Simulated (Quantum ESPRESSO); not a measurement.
## ZrPbO3 under changes of volume

One of the cells (14.912 Å³/atom); the others are scaled copies at fixed shape and fractional positions:

```
Pb Zr O
1.0
     4.20893    0.00000    0.00000
     0.00000    4.20893    0.00000
     0.00000    0.00000    4.20893
Pb Zr O
1 1 3
Direct
  0.50000 0.50000 0.50000
  0.00000 0.00000 0.00000
  0.00000 0.50000 0.00000
  0.00000 0.00000 0.50000
  0.50000 0.00000 0.00000
```

The cell is a database's computed one.

- Program: Quantum ESPRESSO 7.5
- Functional: PBEsol
- Potentials or basis: GBRV 1.5 PBEsol
- Cutoff: 612 eV
- Density cutoff: 4898 eV
- k mesh: 6 × 6 × 6
- Occupations: fermi-dirac, width 0.05 eV
- Spin: no spin polarisation

| volume (Å³/atom) | energy over the lowest point (meV/atom) | pressure (GPa) | gap on the mesh (eV) |
| --- | --- | --- | --- |
| 14.018 | 0.90 | 2.2 | 2.37 |
| 14.316 | 0.00 | -1.4 | 2.32 |
| 14.614 | 5.46 | -4.6 | 2.26 |
| 14.912 | 16.61 | -7.5 | 2.20 |
| 15.211 | 32.80 | -10.1 | 2.14 |
| 15.509 | ? | ? | ? |
| 15.807 | 78.33 | -14.4 | 2.04 |

Task: What does the run at 15.509 Å³/atom give?

Result: Energy over the lowest point 53.55 meV/atom; pressure -12.4 GPa; gap on the mesh 2.09 eV.

Worked out: A Birch-Murnaghan fit of order 3 (a polynomial in V^(-2/3)) to the other rows has its minimum at 14.21 Å³/atom with B0 = V·E''(V) = 169 GPa and B' = 4.3. It gives 53.55 meV/atom at 15.509 Å³/atom, against the run's 53.55, and -dE/dV = -12.3 GPa, against -12.4. A straight line through the other rows of the gap, of slope -2.8 eV per unit of ln V, gives 2.09 eV, against the run's 2.09.

Energies are extrapolated to zero smearing.

Caveats: spin-orbit coupling is left out, which as a rule narrows the gap of such compounds by several tenths of an eV.

A mesh can miss the band edges.

Cost: 7 timed runs behind this (PBEsol single point; inputs of 5 atoms) took 19 to 22 s of wall time each (median 19 s), on 2 MPI ranks of Arm Neoverse V2. Launch command: `OMP_NUM_THREADS=1 mpirun -n 2 pw.x -nk 2 -in pw.in > pw.out`. The hosts were shared with other jobs.
